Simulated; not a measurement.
CsPbCl3:

```
Pb Cs Cl
1.0
     5.60500    0.00000    0.00000
     0.00000    5.60500    0.00000
     0.00000    0.00000    5.60500
Pb Cs Cl
1 1 3
Direct
  0.50000 0.50000 0.50000
  0.00000 0.00000 0.00000
  0.50000 0.00000 0.50000
  0.00000 0.50000 0.50000
  0.50000 0.50000 0.00000
```

Base run:

```yaml
Program: an electronic-structure code
Functional: LDA
Potentials_or_basis: all-electron LAPW, scalar-relativistic
Cutoff: 193 eV (chosen from the basis error)
Basis_error_allowed: 0.002 eV/atom
k_mesh: 5 × 5 × 5
Occupations: fermi-dirac, width 0.05 eV
Spin: no spin polarisation
```

Its results: pressure -1.2 GPa.

After a change of settings the same cell gave: pressure 0.1 GPa. Which change was it?
A. functional from LDA to r2SCAN
B. functional from LDA to PBE
C. functional from LDA to PBEsol

C.

PBEsol binds less tightly than LDA, so the same cell stands under more pressure.

Time and hardware: 4 timed runs behind this (inputs of 5 atoms) needed 9 to 11 s of wall time each, on 4 threads of Arm Neoverse V2. The hosts were shared with other jobs. The program was a development build.
